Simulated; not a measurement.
# BaFeO3 (Pm-3m): single point with PBE

Aim: the single point of BaFeO3 with PBE.

Program: an electronic-structure code. These are calculated values, not measurements. Logs are shortened: lines on timing, memory, paths and dates and some standing lists are left out, and cuts for length are marked.

**1. Starting point**

The structure is cubic, space group Pm-3m (No. 221). The conventional cell has a = 4.020 Å, b = 4.020 Å, c = 4.020 Å, α = 90.00°, β = 90.00°, γ = 90.00°. Ba (site symmetry m-3m) has 12 O at 2.84 Å as nearest neighbours. Fe (site symmetry m-3m) has 6 O at 2.01 Å as nearest neighbours. Around O (site symmetry 4/mmm) lie 2 Fe at 2.01 Å.

**2. Single point, PBE, collinear spin, ferromagnetic start**

input.yaml reads:

```yaml
crystal:
  lattice:
    - [4.02, 0.0, 0.0]
    - [0.0, 4.02, 0.0]
    - [0.0, 0.0, 4.02]
  atoms:
    - { symbol: Ba, position: [0.0, 0.0, 0.0] }
    - { symbol: Fe, position: [0.5, 0.5, 0.5], spin: 4.5 }
    - { symbol: O, position: [0.5, 0.0, 0.5] }
    - { symbol: O, position: [0.0, 0.5, 0.5] }
    - { symbol: O, position: [0.5, 0.5, 0.0] }
hamiltonian:
  xc: pbe
  pseudopotentials: { kind: paw }
magnetization:
  spin_polarized: true
kpoints:
  mp_grid: { grid: [7, 7, 7] }
scf:
  occupations: { method: fermi_dirac, width: 0.05 }
output:
  forces: true
  stress: true
  eigenvalues: true
```

Potentials or basis: built-in PAW.

Run with:

```sh
$ dft run input.yaml --threads 2 --pin off --max-ram 5120MiB --backend cpu --events-out ev --progress --plain --runs-dir out
```

Output:

```text
Warning: where an SCF of this run starts from atoms to list the orders of its open shells, Fe (site 1, from 0) starts with 4.00 μB on its 3d shell, in the place of the 4.50 μB that the deck gives it: its open shells can hold no more by Hund's first rule. To start from spheres of the given moment, type scf.initial_density.shell_occupations: []
Warning: RAYON_NUM_THREADS=2 ignored (pool sized by the plan → 2); use --threads N
Engine: dft, x86_64-unknown-linux-gnu
Pseudopotentials: kind: paw
Pseudopotential: Ba, paw, valence charge 10, recommended cutoff 420 eV (normal), Ba.paw
Pseudopotential: Fe, paw, valence charge 16, recommended cutoff 420 eV (normal), Fe.paw
Pseudopotential: O, paw, valence charge 6, recommended cutoff 420 eV (normal), O.paw
Functional definition: PBE
  parameter kappa = 0.804
  parameter beta = 0.06672455060314922
  exchange = pbe_x(kappa = kappa, mu = beta*pi^2/3)
  correlation = pbe_c(beta = beta)
Crystal: 5 atoms, lattice volume = 64.965 Å³
Basis set: ecut = 420 eV, 1309 PW (Γ), exchange–correlation on 54×54×54 points (8 copies of the dense FFT grid, shifted against one another)
Bands: 30, of which v1, the nominal top of the filled ones, is band 22 counted from 1 (21 counted from 0)
Symmetry: 48 space group operations
Space group: Pm-3m (ITA 221), of the structure as read, at distance tolerance 4.0e-5 Å
Magnetic group: BNS 221.92 (UNI 1594), of the structure as read, at distance tolerance 4.0e-5 Å
k-points: 20 of 343
Non-local potential: Ba, projectors of the file, l = 0: 3, l = 1: 2, l = 2: 2, l = 3: 2
Non-local potential: Fe, projectors of the file, l = 0: 3, l = 1: 2, l = 2: 3, l = 3: 1
Non-local potential: O, projectors of the file, l = 0: 2, l = 1: 2, l = 2: 1
PAW form: soft (Blöchl's): semilocal exchange-correlation on the pseudo side does not see the compensation charge
PAW one-centre angular grid: Ba, 194 points (default); XC on 64 Gauss nodes
PAW one-centre angular grid: Fe, 590 points (default); XC on 64 Gauss nodes
PAW one-centre angular grid: O, 110 points (default); XC on 64 Gauss nodes
Initial density: superposition of atomic densities (chi_scale 0.1, normalization cell, long waves kept (reshape's long-wave potential 0.00 eV rms))
Starting moments: Σ|m| = 4.5 μB on 1 of 5 sites
Initial wavefunctions: pseudopotential atomic-orbital guess
Functional: x = pbe(κ = 0.804, μ = 0.2195149727645171), c = pbe(β = 0.06672455060314922)
SCF iter   1: F=—  HF=-12135.355690 eV  |F-HF|=—  |Δ(HF+E_count)|=         —  Δρ=3.73e-2 (↑3.65e-2 ↓3.73e-2)  dr2=3.02e0  dr2_m=1.49e-1  M=3.851 μB ∫|m|=3.924 μB  β_m=0.30  ethr=3.10e-3  ⟨swp⟩=10.2  Hψ=6670  notcnv=0
Mixer restart at iter 1: flushing history
preconditioner: auto → Resta (q_TF=auto, 2.557 Å⁻¹)  ε∞=6.5  [insulator: Δε(μ)=0.272 eV  Ē_g=11.506 eV  σ=0.050 eV  W_gap=0.88  n_scr=18 (ndim 8)  ℏωp=26.9 eV  f_vac=0.000  D(μ)=0.38/eV (n_scr^D=0)  ε∞_Penn≈6.5]
spin=Collinear: Resta preconditioning applied to the charge; magnetization (m = ρ↑ − ρ↓) channel mixes plain (no charge-response kernel on spin).
[... 10 lines left out ...]
SCF iter  11: F=—  HF=-12134.421623 eV  |F-HF|=—  |Δ(HF+E_count)|=   4.32e-7  Δρ=5.46e-6 (↑4.56e-6 ↓5.46e-6)  dr2=5.67e-8  dr2_m=2.85e-10  M=3.864 μB ∫|m|=3.926 μB  β_m=0.96  ethr=1.30e-9  ⟨swp⟩=2.2  Hψ=1995  notcnv=0  defer=52
SCF iter  12: F=-12134.421623 eV  HF=-12134.421623 eV  |F-HF|=1.88e-8  |Δ(HF+E_count)|=   2.08e-8  Δρ=4.37e-6 (↑1.88e-6 ↓4.37e-6)  dr2=2.34e-8  dr2_m=1.19e-9  M=3.864 μB ∫|m|=3.926 μB  ethr=1.29e-10  ⟨swp⟩=11.2  Hψ=5722  notcnv=0
SCF 1 converged in 12 iterations: F = -12134.421623 eV  dr2 = 2.34e-8
SCF converged after 12 iterations
Magnetization: 3.8643 μB (23.9322 up, 20.0678 down)
Absolute magnetization: 3.9301 μB (∫|ρ↑−ρ↓|, with the PAW one-centre terms)
Spin contamination: 0.0745 ħ² per cell (⟨S²⟩ above its minimum at these occupations)
Per-site moments (μB) at R_I (Å): [(0.012914691747890708, 1.1725598199025924), (3.007903414629538, 0.8291249999999999), (0.17788131233065382, 0.8291249999999999), (0.17788131233065171, 0.8291249999999999), (0.17788131233065335, 0.8291249999999999)]
Free energy (F): -12134.421623 eV
Harris-Foulkes:  -12134.421623 eV  (|F-HF|=1.88e-8)
Internal energy: -12134.417813 eV  (E = F + TS)
E sigma→0 (E₀):  -12134.419718 eV
Entropy (-TS):   -0.003810 eV (-0.762 meV/atom)
Fermi energy:    10.154277 eV
--- Per-component energies (eV) ---
  E_band       = -328.247241
  E_kinetic    = 1030.041900
  E_local      = -4222.146271  (includes V_loc(G=0)·N_el)
  E_nonlocal   = 420.279015
  E_hartree    = 1722.593707
  E_xc         = -505.920578
  E_vxc        = -567.977646  (∫ρ·V_xc dr)
  E_paw        = -7061.900279  (= ΣΔE_a)
  E_vpaw       = -433.630294  (= ΣTr[D̂ρ^β])
  E_aug_tail   = 0.007707  (compensation charges beyond the density's cutoff)
  E_ewald      = -3517.373015
  E_smearing   = -0.003810  (= −TS)
  E_closure    = -0.000000  (closes the sum)
  Σ components = -12134.421623   (vs F -12134.421623, Δ=0.00e0)
--- Forces (eV/Å), atoms counted from 1 ---
  atom   1  Ba    -0.00000000     0.00000000     0.00000000
  atom   2  Fe     0.00000000    -0.00000000    -0.00000000
  atom   3  O      0.00000000    -0.00000000     0.00000000
  atom   4  O      0.00000000     0.00000000    -0.00000000
  atom   5  O      0.00000000     0.00000000    -0.00000000
  max |Σ_I F_I| component: 6.21e-29 eV/Å
--- Stress (GPa, compression-positive) ---
       -5.937391      -0.000000       0.000000
       -0.000000      -5.937391       0.000000
        0.000000       0.000000      -5.937391
  P = ⅓ Tr σ = -5.9374 GPa (-59.374 kbar)
--- Band table (eV; the first three rows and the last of 40) ---
  k-point 0 ↑: bands = ["-80.0917", "-46.0581", "-46.0581", "-46.0581", "-14.8193", "-7.5531", "-6.5704", "-6.5704", "-0.0193", "-0.0193", "-0.0193", "6.5339", "6.5339", "6.5339", "6.5466", "6.5466", "6.5466", "7.6517", "7.6517", "8.4636", "8.4636", "8.4636", "9.3636", "9.3636", "9.3636", "15.0482", "15.0482", "16.2648", "17.9994", "17.9994"]
  k-point 1 ↑: bands = ["-80.0917", "-46.0582", "-46.0581", "-46.0581", "-14.7986", "-7.5550", "-6.6103", "-6.5650", "0.0159", "0.0159", "0.0555", "5.8520", "6.3822", "6.3822", "6.5495", "6.5499", "6.5499", "7.6519", "7.9904", "8.3221", "8.5221", "8.5221", "9.3308", "9.3308", "9.4057", "15.3751", "15.4166", "16.7336", "18.0417", "18.2685"]
  k-point 2 ↑: bands = ["-80.0917", "-46.0586", "-46.0580", "-46.0580", "-14.7511", "-7.5861", "-6.6660", "-6.5527", "0.0979", "0.0979", "0.2197", "4.9536", "6.1938", "6.1938", "6.4024", "6.4024", "6.5560", "7.6526", "7.9106", "8.0334", "8.6313", "8.6313", "9.2938", "9.2938", "9.7486", "16.1327", "16.3380", "17.9605", "18.1456", "18.8811"]
  k-point 19 ↓: bands = ["-76.2980", "-42.3590", "-42.3590", "-42.3590", "-14.5596", "-6.5216", "-6.4271", "-6.4271", "-0.5621", "-0.5621", "-0.4634", "4.2773", "5.8565", "5.8565", "7.3034", "7.4595", "7.4595", "9.7762", "9.7762", "9.8571", "11.5649", "11.5811", "11.5811", "13.8372", "13.8372", "16.8408", "16.8780", "16.8780", "19.7786", "19.7786"]
```

Wall time 4.4 s (2 threads of Intel Xeon Platinum 8175M at 2.50GHz (Skylake/Cascade Lake), shared host); peak memory 0.43 GiB.

Results:

* Free energy: -12134.4216 eV
* Pressure: -5.9 GPa
* Band gap on the k mesh: none (metal or under the smearing width)
* Net moment: 3.86 μB per cell
* Absolute moment: 3.93 μB per cell
* Site moments: Ba +0.01; Fe +3.01; O +0.18 μB

Caveat: the pressure holds a Pulay correction of +0.6 GPa for the finite cutoff; a cell with one magnetic atom can't hold antiferromagnetic order, which such compounds often take; semilocal functionals often make such compounds metallic where correlation or magnetic order opens a gap, which also shifts bond lengths.
